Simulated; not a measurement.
## Calculated gradients around a point defect for BAs with Si replacing B

Defect: Si replacing B, cell charge +1, 54 atoms; a supercell of BAs (zinc blende type, F-43m) built from a COD entry, with the ions relaxed around the defect (PBE).

Space group F-43m (No. 216); a = 14.3310 Å.

| site | Wyckoff | site symmetry | x | y | z |
| --- | --- | --- | --- | --- | --- |
| Si | 4a | -43m | 0.0000 | 0.0000 | 0.0000 |
| B2 | 48h | ..m | 0.1684 | 0.0009 | 0.1684 |
| B5 | 16e | .3m | 0.3335 | 0.8335 | 0.1665 |
| B9 | 16e | .3m | 0.6668 | 0.6668 | 0.3332 |
| B15 | 24f | 2.mm | 0.5000 | 0.6664 | 0.5000 |
| As28 | 16e | .3m | 0.0912 | 0.9088 | 0.0912 |
| As29 | 24g | 2.mm | 0.2500 | 0.9167 | 0.2500 |
| As33 | 48h | ..m | 0.5832 | 0.7494 | 0.4168 |
| As41 | 16e | .3m | 0.4167 | 0.5833 | 0.4167 |
| As54 | 4c | -43m | 0.7500 | 0.2500 | 0.7500 |

One atom of each set is listed; the run and its k-mesh use a cell of 54 atoms with edges of 10.13, 10.13, 10.13 Å.

Level of theory: DFT, PBE, plane waves and PAW, scalar-relativistic, 420 eV cutoff, Γ-centred 2×2×2 k-points, Fermi–Dirac smearing 0.01 eV, cell charge +1.

C_Q = eQV_zz/h, which is 24.18 MHz for Q = 1 b and V_zz = 10²¹ V/m²; η = (V_xx − V_yy)/V_zz.

Moments used: Q(75As) = 311.0 mb; Q(11B) = 40.59 mb. A dash for C_Q marks nuclei without such a moment.

(1) List the sites by distance from the defect with their parameters.

Answers

(1) The run is not spin-polarised.

```json
{"site": "Si", "atoms alike": "1", "distance (Å)": "0.00", "to the next image (Å)": "10.13", "V_zz (10²¹ V/m²)": "0.00", "η": "–", "C_Q (MHz)": "–"}
{"site": "As28", "atoms alike": "4", "distance (Å)": "2.26", "to the next image (Å)": "8.39", "V_zz (10²¹ V/m²)": "4.81", "η": "0.00", "C_Q (MHz)": "36.2"}
{"site": "B2", "atoms alike": "12", "distance (Å)": "3.41", "to the next image (Å)": "6.72", "V_zz (10²¹ V/m²)": "0.23", "η": "0.34", "C_Q (MHz)": "0.225"}
{"site": "As33", "atoms alike": "12", "distance (Å)": "3.97", "to the next image (Å)": "7.06", "V_zz (10²¹ V/m²)": "-1.04", "η": "0.87", "C_Q (MHz)": "-7.79"}
{"site": "B15", "atoms alike": "6", "distance (Å)": "4.78", "to the next image (Å)": "7.55", "V_zz (10²¹ V/m²)": "-0.036", "η": "0.57", "C_Q (MHz)": "-0.035"}
{"site": "As29", "atoms alike": "6", "distance (Å)": "5.21", "to the next image (Å)": "5.21", "V_zz (10²¹ V/m²)": "-0.57", "η": "0.99", "C_Q (MHz)": "-4.26"}
{"site": "B5", "atoms alike": "4", "distance (Å)": "5.85", "to the next image (Å)": "5.85", "V_zz (10²¹ V/m²)": "-0.064", "η": "0.00", "C_Q (MHz)": "-0.063"}
{"site": "As41", "atoms alike": "4", "distance (Å)": "6.21", "to the next image (Å)": "6.21", "V_zz (10²¹ V/m²)": "0.14", "η": "0.00", "C_Q (MHz)": "1.08"}
```

The nearest sites are listed, then the nearest (where missing) and the farthest of each element: 8 of 10 sites, with |V_zz| up to 0.035 on the others.

In the pure host every site is cubic and has no gradient, so all of these come from the defect and its images; values under about 0.05 can also be noise of the relaxation.

The impurity has 4 As at 2.26 Å.

The defect repeats with the cell of 54 atoms, so it feels its images. As29, B5 and As41 lie about as near to a second image as to the first, so V_zz and η there (zeros too) aren't those beside a lone defect. The relaxation keeps the site symmetry -43m of the start, so the impurity can't leave its site; a start off the site could end lower. A uniform background compensates the cell's charge. The cell keeps the host's lattice, and with the defect in it the PBE pressure is 6 GPa (in a charged cell this depends on the convention for the mean potential). Where η is near 1 the sign of V_zz means little.

The relaxation (4 steps) took 3.5 min of wall time (3.5 min of CPU time) and 1.8 GiB at its peak, on 1 thread of Arm Neoverse V2 (aarch64; 8 cores open to the job, memory cap 3.0 GiB, no GPU), a shared host with a load of 0.3 a core.
